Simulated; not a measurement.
SnPt: strain energy, fitted

SnPt, P6_3/mmc, a = 4.137 Å, c = 5.475 Å. The structure is a COD entry; whether it is the stable form wasn't checked. The program: r2SCAN, PAW, 500 eV, Γ-centred 12×12×10 mesh on 4 atoms, Gaussian smearing 0.10 eV; no spin polarisation. Series: equal strain along all axes, cell held, atoms fixed by symmetry; x is the strain in per cent. y is the free energy over the unstrained cell, V0 = 20.287 Å³/atom.

```
x (%) y (meV/atom)
 -3.0             ?
 -2.0         36.75
 -1.0          8.87
  0.0          0.00
  1.0          7.86
  2.0         30.40
  3.0         65.72
```

Q: Fit y = c2 x² + c3 x³ to the other rows, turn c2 into a modulus, and predict the missing energy.

A: Least squares on the rows shown. y = 8.4201 x² − 0.37654 x³. In eV per unit strain² c2 is 84.20; the stiffness is B for this strain (E = 9/2 B V0 ε², shape held): 2 × 84.20 × 160.2 / (9 × 20.287) = 148 GPa. The unstrained cell keeps some stress along the strain, worth a slope of -0.15 meV/atom per %, which the form leaves out. At x = -3.0 the fit asked for gives 85.95 meV/atom. The run gave 86.11 meV/atom, so the fit is 0.16 meV/atom too low, within twice the rms miss on the fitted rows (0.16 meV/atom).

Spin–orbit coupling is left out, which can shift energies with elements as heavy as these.

Cost: 7 runs of about 2.2 core-minutes in all, on Intel Xeon Platinum 8488C (Sapphire Rapids) (shared hosts).